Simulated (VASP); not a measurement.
## TiAs under changes of volume

One of the cells (18.094 Å³/atom); the others are scaled copies at fixed shape and fractional positions:

```
As Ti
1.0
     3.67417    0.00000    0.00000
    -1.83709    3.18193    0.00000
     0.00000    0.00000   12.38146
As Ti
4 4
Cartesian
  1.8371 1.0606 3.0954
  0.0000 2.1213 9.2861
  0.0000 0.0000 6.1907
  0.0000 0.0000 0.0000
  1.8371 1.0606 10.8338
  0.0000 2.1213 4.6430
  1.8371 1.0606 7.7384
  0.0000 2.1213 1.5477
```

```yaml
Program: VASP 6.6.1
Functional: PBEsol
Potentials_or_basis: VASP PAW PBE potentials, release 64 (As, Ti_sv)
Cutoff: 520 eV
k_mesh: 8 × 8 × 3
Occupations: fermi-dirac, width 0.05 eV
Spin: no spin polarisation
```

```csv
volume (Å³/atom),energy over the lowest point (meV/atom),pressure (GPa),largest force (eV/Å)
16.675,0.85,1.8,1.114
17.030,0.00,-1.0,1.036
17.384,4.93,-3.4,0.964
18.094,29.81,-7.6,0.832
18.449,48.72,-9.4,0.773
18.803,?,?,?
```

Question: What does the run at 18.803 Å³/atom give?

Answer: Energy over the lowest point 71.35 meV/atom; pressure -11.0 GPa; largest force 0.717 eV/Å.

Worked out: A Birch-Murnaghan fit of order 3 (a polynomial in V^(-2/3)) to the other rows has its minimum at 16.90 Å³/atom with B0 = V·E''(V) = 130 GPa and B' = 4.3 at fixed shape and positions, which overstates the stiffness. It gives 71.27 meV/atom at 18.803 Å³/atom, against the run's 71.35, and -dE/dV = -11.0 GPa, against -11.0.

Energies are extrapolated to zero smearing.

Caveats: the PAW data sets were made with another functional, which shifts forces and pressure a little.

Timing: 6 timed runs behind this (PBEsol equation of state; inputs of 8 atoms) took 2.3 to 2.6 min of wall time each (median 2.4 min), on 2 MPI ranks of Intel Xeon Platinum 8375C (Ice Lake). Launch command: `mpirun -np 2 vasp_std > vasp.out`. The hosts were shared, so the times are rough.
